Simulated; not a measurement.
VRu:

```
Ru V
1.0
     2.99000    0.00000    0.00000
     0.00000    2.99000    0.00000
     0.00000    0.00000    2.99000
Ru V
1 1
Direct
  0.00000 0.00000 0.00000
  0.50000 0.50000 0.50000
```

Base run:

```yaml
Program: an electronic-structure code
Functional: PBEsol
Potentials_or_basis: built-in PAW
Cutoff: "420 eV (not typed: the program's choice for these potentials)"
k_mesh: 7 × 7 × 7
Occupations: fermi-dirac, width 0.05 eV
Spin: collinear spin, ferromagnetic start
Starting_moments: "[1.0, 2.0] μB"
```

Its results: band gap on the k mesh none (metal or under the smearing width); pressure -5.2 GPa; net moment 0.00 μB per cell.

**Question.** After a change of settings the same cell gave: band gap on the k mesh none (metal or under the smearing width); pressure 13.4 GPa; net moment 0.00 μB per cell. Which change was it?
A. functional from PBEsol to revPBE
B. functional from PBEsol to BLYP
C. functional from PBEsol to RPBE
D. functional from PBEsol to LDA

**Answer.** B.

BLYP binds less tightly than PBEsol, so the same cell stands under more pressure.

Caveats: the PAW data sets come from PBE, with cores solved anew for the run's functional, which leaves a small shift of forces and pressure; the starting moments weren't kept.

Run times: 8 timed runs behind this (inputs of 2 atoms) took 2.6 to 7.7 s of wall time each (median 3.6 s), on 2 threads of Arm Neoverse V2. For example: LDA band structure, 2.6 s; PBEsol band structure, 3.5 s; BLYP band structure, 3.6 s; RPBE band structure, 4.5 s. The times give a sense of scale, and aren't a controlled comparison. The hosts were shared, and the program was a development build.
